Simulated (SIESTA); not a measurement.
The system is SiO2.

```xyz
9
Lattice="5.0605 0.0000 0.0000 -2.5303 4.3825 0.0000 0.0000 0.0000 5.5414" Properties=species:S:1:pos:R:3 pbc="T T T"
Si    2.5303    0.0000    0.0000
Si    1.2651    2.1913    3.6942
Si   -1.2651    2.1913    1.8471
O    -0.9468    3.4683    0.9236
O     0.0000    1.8284    2.7707
O     1.5835    0.9142    4.6178
O     3.4770    0.9142    0.9236
O     2.5303    2.5541    2.7707
O     0.9468    3.4683    4.6178
```

The cell comes from a database or a generator and needn't be the stable form of this composition.

Base run:

```yaml
Program: SIESTA 5.4.2
Functional: LDA
Potentials_or_basis: PseudoDojo 0.4 standard (LDA files)
Basis: DZP (energy shift 0.003 Ry)
Grid_cutoff: 800 Ry
Energy_shift: 0.003 Ry
k_mesh: 6 × 6 × 5
Occupations: fermi-dirac, width 0.05 eV
Spin: no spin polarisation
```

Its results: band gap on the k mesh 5.69 eV, indirect (least direct gap 5.90 eV); pressure -0.4 GPa; largest force 0.270 eV/Å.

Q: The run is repeated on the same cell with these changes: functional from LDA to PBEsol; potentials or basis from PseudoDojo 0.4 standard (LDA files) to PseudoDojo 0.4 standard (PBEsol files). What comes out?

A: Band gap on the k mesh 5.78 eV, indirect (least direct gap 5.99 eV); pressure 4.5 GPa; largest force 0.497 eV/Å.

Caveats: the basis of atomic orbitals isn't converged, which shifts pressures, moduli and gaps.

Wall times with 9 atoms in the input: LDA band structure, 98 s; PBEsol band structure, 1.7 min. They ran on one thread of Arm Neoverse V1. Launch command of the longer: `siesta < SiO2.fdf > SiO2.out 2>&1`. This isn't a like-for-like benchmark. The hosts were shared with other jobs.
